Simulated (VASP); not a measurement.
# Mg3ZnO4 (Cmmm) in VASP: further runs

One crystal, Mg3ZnO4, is run at these levels: PBE; tasks: single point, relaxation of cell and atoms.

Everything below comes from runs of VASP 6.6.1. Logs are shortened: lines on timing, memory, paths and dates and some standing lists are left out, and cuts for length are marked.

### Step 1. Starting point

The structure is orthorhombic, space group Cmmm (No. 65). Conventional cell: a = 6.039 Å, b = 8.545 Å, c = 3.025 Å, α = 90.00°, β = 90.00°, γ = 90.00°. Mg (site symmetry mmm) is surrounded by 6 O at 2.11 Å. Mg (site symmetry 2/m) has 6 O at 2.14 Å as nearest neighbours. Zn (site symmetry mmm) is surrounded by 6 O at 2.16 Å. O (site symmetry m2m) is surrounded by 5 Mg at 2.11 to 2.14 Å and 1 Zn at 2.16 Å. O (site symmetry 2mm) has 4 Mg at 2.11 to 2.14 Å and 2 Zn at 2.16 Å as nearest neighbours.

The cell comes from a database or a generator and needn't be the stable form of this composition.

### Step 2. Single point, PBE

INCAR reads:

```
SYSTEM = Mg3ZnO4
ALGO     = Fast           ! electronic algorithm
EDIFF    = 1E-6           ! SCF threshold, eV
ENCUT    = 520            ! plane-wave cutoff, eV
GGA      = PE             ! functional
ISIF     = 2              ! what is computed and relaxed
ISMEAR   = 0              ! smearing method
LASPH    = .True.         ! aspherical terms in the spheres
LCHARG   = .True.         ! write CHGCAR
LELF     = .True.         ! ELF
LREAL    = .False.        ! projectors in reciprocal space
LVHAR    = .True.       
LWAVE    = .False.        ! write WAVECAR
NBANDS   = 31             ! bands
NELM     = 100            ! most SCF steps
PREC     = Accurate       ! precision mode
SIGMA    = 0.02           ! smearing width, eV
```

KPOINTS reads:

```
k-points
0
Gamma
  6 6 8
  0 0 0
```

POSCAR reads:

```
Mg3ZnO4
1.0
    3.0197396086     -4.2724936186      0.0000000000
    3.0197396086      4.2724936186      0.0000000000
    0.0000000000      0.0000000000      3.0252126966
Mg Zn O
3 1 4
Direct
    0.5000000000      0.5000000000      0.0000000000
    0.0000000000      0.5000000000      0.5000000000
    0.5000000000      0.0000000000      0.5000000000
    0.0000000000      0.0000000000      0.0000000000
    0.2529805295      0.7470194705      0.0000000000
    0.7445561909      0.7445561909      0.5000000000
    0.2554438091      0.2554438091      0.5000000000
    0.7470194705      0.2529805295      0.0000000000
```

Potentials or basis: VASP PAW PBE potentials, release 64 (Mg, Zn, O).

Run with:

```
> cat potpaw_PBE.64/Mg/POTCAR potpaw_PBE.64/Zn/POTCAR potpaw_PBE.64/O/POTCAR > POTCAR
> mpirun -np 1 vasp_std > vasp.out
```

OUTCAR:

```text
SYSTEM = Mg3ZnO4
   EDIFF = 1E-6
   ENCUT = 520
   GGA = PE
   ISIF = 2
   ISMEAR = 0
   LASPH = .True.
   LREAL = .False.
   NELM = 100
   PREC = Accurate

 ion  position               nearest neighbor table
   1  0.500  0.500  0.000-   5 2.11   8 2.11   7 2.11   6 2.11   6 2.11   7 2.11   4 3.02   4 3.02
                             3 3.02   3 3.02   2 3.02   3 3.02   3 3.02   2 3.02   2 3.02   2 3.02
   2  0.000  0.500  0.500-   6 2.14   7 2.14   5 2.14   8 2.14   5 2.14   8 2.14   3 3.02   3 3.02
                             4 3.02   1 3.02   4 3.02   4 3.02   4 3.02   1 3.02   1 3.02   1 3.02
   3  0.500  0.000  0.500-   6 2.14   7 2.14   5 2.14   8 2.14   5 2.14   8 2.14   2 3.02   2 3.02
                             4 3.02   1 3.02   4 3.02   1 3.02   1 3.02   4 3.02   4 3.02   1 3.02
   4  0.000  0.000  0.000-   6 2.16   7 2.16   6 2.16   7 2.16   5 2.16   8 2.16   1 3.02   1 3.02
                             3 3.02   2 3.02   3 3.02   2 3.02   2 3.02   3 3.02   3 3.02   2 3.02
   5  0.253  0.747  0.000-   1 2.11   2 2.14   3 2.14   2 2.14   3 2.14   4 2.16
   6  0.745  0.745  0.500-   1 2.11   1 2.11   3 2.14   2 2.14   4 2.16   4 2.16
   7  0.255  0.255  0.500-   1 2.11   1 2.11   3 2.14   2 2.14   4 2.16   4 2.16
   8  0.747  0.253  0.000-   1 2.11   2 2.14   3 2.14   2 2.14   3 2.14   4 2.16

  LATTYP: Found a base centered orthorhombic cell.
 ALAT       =     6.0394792172
 B/A-ratio  =     1.4148549784
 C/A-ratio  =     0.5009062185

  Lattice vectors:

 A1 = (   3.0197396086,  -4.2724936186,   0.0000000000)
 A2 = (   3.0197396086,   4.2724936186,   0.0000000000)
 A3 = (   0.0000000000,   0.0000000000,   3.0252126966)

Analysis of symmetry for initial positions (statically):
=====================================================================
 Subroutine PRICEL returns:
 Original cell was already a primitive cell.

 Routine SETGRP: Setting up the symmetry group for a
 base centered orthorhombic supercell.

 Subroutine GETGRP returns: Found  8 space group operations
 (whereof  8 operations were pure point group operations)
 out of a pool of  8 trial point group operations.

The static configuration has the point symmetry D_2h.

Analysis of symmetry for dynamics (positions and initial velocities):
=====================================================================
 Subroutine PRICEL returns:
 Original cell was already a primitive cell.

 Routine SETGRP: Setting up the symmetry group for a
 base centered orthorhombic supercell.

 Subroutine GETGRP returns: Found  8 space group operations
 (whereof  8 operations were pure point group operations)
 out of a pool of  8 trial point group operations.

The dynamic configuration has the point symmetry D_2h.

 Subroutine INISYM returns: Found  8 space group operations
 (whereof  8 operations are pure point group operations),
 and found     1 'primitive' translations

----------------------------------------------------------------------------------------

                                     Primitive cell

  volume of cell :      78.0615

  direct lattice vectors                    reciprocal lattice vectors
     3.019739609 -4.272493619  0.000000000     0.165577190 -0.117027676  0.000000000
     3.019739609  4.272493619  0.000000000     0.165577190  0.117027676  0.000000000
     0.000000000  0.000000000  3.025212697     0.000000000  0.000000000  0.330555270

  length of vectors
     5.231924027  5.231924027  3.025212697     0.202759175  0.202759175  0.330555270

  position of ions in fractional coordinates (direct lattice)
     0.500000000  0.500000000  0.000000000
     1.000000000  0.500000000  0.500000000
     0.500000000  1.000000000  0.500000000
     0.000000000  0.000000000  0.000000000
     0.252980530  0.747019470  0.000000000
     0.744556191  0.744556191  0.500000000
     0.255443809  0.255443809  0.500000000
     0.747019470  0.252980530  0.000000000

  ion indices of the primitive-cell ions
   primitive index   ion index
                 1           1
                 2           2
                 3           3
                 4           4
                 5           5
                 6           6
                 7           7
                 8           8

----------------------------------------------------------------------------------------

 KPOINTS: k-points

Automatic generation of k-mesh.
 Grid dimensions read from file:
 generate k-points for:    6    6    8

 Generating k-lattice:

  Cartesian coordinates                     Fractional coordinates (reciprocal lattice)
     0.027596198 -0.019504613  0.000000000     0.166666667 -0.000000000  0.000000000
     0.027596198  0.019504613  0.000000000    -0.000000000  0.166666667  0.000000000
     0.000000000  0.000000000  0.041319409     0.000000000  0.000000000  0.125000000

  Length of vectors
     0.033793196  0.033793196  0.041319409

  Shift w.r.t. Gamma in fractional coordinates (k-lattice)
     0.000000000  0.000000000  0.000000000

 Subroutine IBZKPT returns following result:
 ===========================================

 Found     65 irreducible k-points:

 Following reciprocal coordinates:
            Coordinates               Weight
  0.000000  0.000000  0.000000      1.000000
  0.166667 -0.000000  0.000000      4.000000
  0.333333 -0.000000  0.000000      4.000000
  0.500000 -0.000000  0.000000      2.000000
  0.166667  0.166667  0.000000      2.000000
  0.333333  0.166667  0.000000      4.000000
[... 16 lines left out ...]
  0.333333  0.333333  0.125000      4.000000
  0.500000  0.333333  0.125000      8.000000
 [... further k-points ...]
   k-points           NKPTS =     65   k-points in BZ     NKDIM =     65   number of bands    NBANDS=     31
   number of dos      NEDOS =    301   number of ions     NIONS =      8
   total plane-waves  NPLWV =  38400
   dimension x,y,z NGX =    40 NGY =   40 NGZ =   24
   dimension x,y,z NGXF=    80 NGYF=   80 NGZF=   48
   ions per type =               3   1   4
   NGX,Y,Z   is equivalent  to a cutoff of  12.71, 12.71, 13.19 a.u.
   NGXF,Y,Z  is equivalent  to a cutoff of  25.42, 25.42, 26.38 a.u.
 SYSTEM =  Mg3ZnO4
   PREC   = accura    normal or accurate (medium, high low for compatibility)
   ISTART =      0    job   : 0-new  1-cont  2-samecut
   ICHARG =      2    charge: 1-file 2-atom 10-const
   ISPIN  =      1    spin polarized calculation?
   LNONCOLLINEAR =      F non collinear calculations
   LSORBIT =      F    spin-orbit coupling
   LASPH  =      T    aspherical Exc in radial PAW
   ENCUT  =  520.0 eV  38.22 Ry    6.18 a.u.   9.73  9.73  5.62*2*pi/ulx,y,z
   NELM   =    100;   NELMIN=  2; NELMDL= -5     # of ELM steps
   EDIFF  = 0.1E-05   stopping-criterion for ELM
   LREAL  =      F    real-space projection
   EDIFFG = 0.1E-04   stopping-criterion for IOM
   NSW    =      0    number of steps for IOM
   IBRION =     -1    ionic relax: 0-MD 1-quasi-New 2-CG
   NFREE  =      0    steps in history (QN), initial steepest desc. (CG)
   ISIF   =      2    stress and relaxation
   ISYM   =      2    0-nonsym 1-usesym 2-fastsym
   POTIM  = 0.5000    time-step for ionic-motion
   TEBEG  =    0.0;   TEEND  =   0.0 temperature during run
   PSTRESS=    0.0 pullay stress
   NELECT =      42.0000    total number of electrons
   NUPDOWN=      -1.0000    fix difference up-down
   EMIN   =  10.00;   EMAX   =-10.00  energy-range for DOS
   EFERMI =   0.00;   METHOD = LEGACY
   ISMEAR =     0;   SIGMA  =   0.02  broadening in eV -4-tet -1-fermi 0-gaus
   EFERMI_NEDOS =   21; number of points for ismear=-14 and -15
   IALGO  =     68    algorithm
   IMIX   =      4    mixing-type and parameters
     AMIX     =   0.40;   BMIX     =  1.00
     AMIX_MAG =   1.60;   BMIX_MAG =  1.00
  volume/ion in A,a.u.               =       9.76        65.85
  Fermi-wavevector in a.u.,A,eV,Ry     =   1.331514  2.516196 24.122161  1.772929
  Thomas-Fermi vector in A             =   2.460519
   LORBIT       =      0    0 simple, 1 ext, 2 COOP (PROOUT), +10 PAW based schemes
   GGA     = PE    functional components
   LHFCALC =     F    Hartree Fock is set to
   AEXX    =    0.0000 exact exchange contribution
   IVDW    =     0    specifies the selected vdW correction
   LEPSILON=     F    determine dielectric tensor
   LRPA    =     F    only Hartree local field effects (RPA)
 non-spin polarized calculation
 RMM-DIIS sequential band-by-band and
 Gauss-broadening in eV      SIGMA  =   0.02
  energy-cutoff  :      520.00
  volume of cell :       78.06
 maximum number of plane-waves:      2143
   NGX = 19   NGY = 19   NGZ = 11

 number of electron      42.0000016 magnetization

 Free energy of the ion-electron system (eV)
  ---------------------------------------------------
  ext. energy  EPLUGINS =         0.00000000
  ---------------------------------------------------
  free energy    TOTEN  =       -44.39576978 eV

  energy without entropy =      -44.39576978  energy(sigma->0) =      -44.39576978

 E-fermi :   2.9868     XC(G=0): -11.2350

 val. band max:        2.8661616372   @ k =   0.5000  -0.0000   0.0000
 cond. band min:       6.0216702192   @ k =   0.0000   0.0000   0.0000
 fundamental gap:      3.1555085821
 Fermi energy:         2.9867677480

 k-point     1 :       0.0000    0.0000    0.0000
  band No.  band energies     occupation
      1     -14.5982      2.00000
      2     -13.4024      2.00000
      3     -13.3283      2.00000
      4     -13.1530      2.00000
      5      -2.7420      2.00000
      6      -2.4814      2.00000
[... 23 lines left out ...]
     30      17.0275      0.00000
     31      17.8913      0.00000

 k-point     2 :       0.1667   -0.0000    0.0000
  band No.  band energies     occupation
      1     -14.5273      2.00000
      2     -13.4747      2.00000
      3     -13.3415      2.00000
      4     -13.1681      2.00000
      5      -2.5933      2.00000
      6      -2.3458      2.00000
[... 740 lines left out ...]
 k-point    24 :       0.5000    0.3333    0.1250
  band No.  band energies     occupation
      1     -13.9673      2.00000
      2     -13.6191      2.00000
      3     -13.5958      2.00000
      4     -13.2382      2.00000
      5      -2.2102      2.00000
      6      -1.7814      2.00000
[... 23 lines left out ...]
     30      14.8204      0.00000
     31      16.0044      0.00000

 [... further k-points ...]

------------------------ aborting loop because EDIFF is reached ----------------------------------------

  FORCE on cell =-STRESS in cart. coord.  units (eV):
  Direction    XX          YY          ZZ          XY          YZ          ZX
  --------------------------------------------------------------------------------------
  -------------------------------------------------------------------------------------
  Total       -0.1833282     -0.1803808     -0.1789194      0.0000000      0.0000000      0.0000000
  in kB       -3.7627305     -3.7022356     -3.6722417      0.0000000      0.0000000      0.0000000
  external PRESSURE =      -3.7124026 kB  Pullay stress =       0.0000000 kB

 VOLUME and BASIS-vectors are now :
 -----------------------------------------------------------------------------
  energy-cutoff  :      520.00
  volume of cell :       78.06
      direct lattice vectors                 reciprocal lattice vectors
     3.019739609 -4.272493619  0.000000000     0.165577190 -0.117027676  0.000000000
     3.019739609  4.272493619  0.000000000     0.165577190  0.117027676  0.000000000
     0.000000000  0.000000000  3.025212697     0.000000000  0.000000000  0.330555270

 POSITION                                       TOTAL-FORCE (eV/Angst)
 -----------------------------------------------------------------------------------
      3.01974      0.00000      0.00000        -0.000000     -0.000000      0.000000
      1.50987      2.13625      1.51261        -0.000000     -0.000000      0.000000
      1.50987     -2.13625      1.51261        -0.000000     -0.000000      0.000000
      0.00000      0.00000      0.00000        -0.000000     -0.000000      0.000000
      3.01974      2.11078      0.00000        -0.000000     -0.042265     -0.000000
      4.49673      0.00000      1.51261        -0.057214     -0.000000      0.000000
      1.54275      0.00000      1.51261         0.057214     -0.000000      0.000000
      3.01974     -2.11078      0.00000        -0.000000      0.042265      0.000000
 -----------------------------------------------------------------------------------
    total drift:                               -0.000000      0.000000     -0.000000

  FREE ENERGIE OF THE ION-ELECTRON SYSTEM (eV)
  ---------------------------------------------------
  free  energy   TOTEN  =       -44.3957697844 eV

  energy  without entropy=      -44.3957697844  energy(sigma->0) =      -44.39576978
```

Run time: 100 s. Hardware: 1 thread of AMD EPYC 9R45 (Zen 5), shared host; peak memory 0.26 GiB.

Results:

| Property | Result |
| --- | --- |
| Free energy | -44.3958 eV |
| Pressure | -0.4 GPa |
| Largest force | 0.057 eV/Å |
| Band gap on the k mesh | 3.16 eV, indirect (least direct gap 3.18 eV) |

Forces on the atoms (eV/Å):
```
Mg   0.000  0.000  0.000
Mg   0.000  0.000  0.000
Mg   0.000  0.000  0.000
Zn   0.000  0.000  0.000
O    0.000 -0.042  0.000
O   -0.057  0.000  0.000
O    0.057  0.000  0.000
O    0.000  0.042  0.000
```

A k mesh can miss the band edges. As with any semilocal functional, this PBE gap is likely too small.

(Part 1 of 2 ends here.)
